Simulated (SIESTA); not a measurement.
## AlGaN2: equation of state with PBEsol

The system is AlGaN2.

```
CELL_PARAMETERS angstrom
3.14528 0.00000 0.00000
-1.57264 2.72389 0.00000
0.00000 0.00000 5.09689
ATOMIC_POSITIONS crystal
Ga 0.66667 0.33333 0.49717
Al 0.00000 0.00000 0.99926
N 0.00000 0.00000 0.62816
N 0.66667 0.33333 0.11180
```

The cell comes from a database or a generator and needn't be the stable form of this composition.

```json
{
 "Program": "SIESTA 5.4.2",
 "Task": "equation of state",
 "Functional": "PBEsol",
 "Potentials or basis": "PseudoDojo 0.4 standard (PBEsol files)",
 "Basis": "DZP (energy shift 0.003 Ry; two zetas on semicore shells)",
 "Grid cutoff": "800 Ry",
 "Energy shift": "0.003 Ry",
 "k mesh": "10 × 10 × 5",
 "Occupations": "fermi-dirac, width 0.05 eV",
 "Spin": "no spin polarisation"
}
```

* Equilibrium volume: 11.05 Å³/atom
* Bulk modulus at fixed shape and positions: 196 GPa
* Pressure derivative of the bulk modulus: 4.3

Energy against volume, from the lowest point:
| volume (Å³/atom) | energy (meV/atom) |
| --- | --- |
| 10.262 | 39.11 |
| 10.480 | 19.61 |
| 10.698 | 6.99 |
| 10.917 | 0.65 |
| 11.135 | 0.00 |
| 11.353 | 4.40 |
| 11.572 | 13.33 |

All runs of the series together: 25 min on 1 thread of Arm Neoverse V1, on a shared host.

Caveat: the cell was scaled at fixed shape and fractional positions, which overstates the stiffness of a crystal with free parameters, most of all of layers and chains; the basis of atomic orbitals isn't converged, which shifts pressures, moduli and gaps.
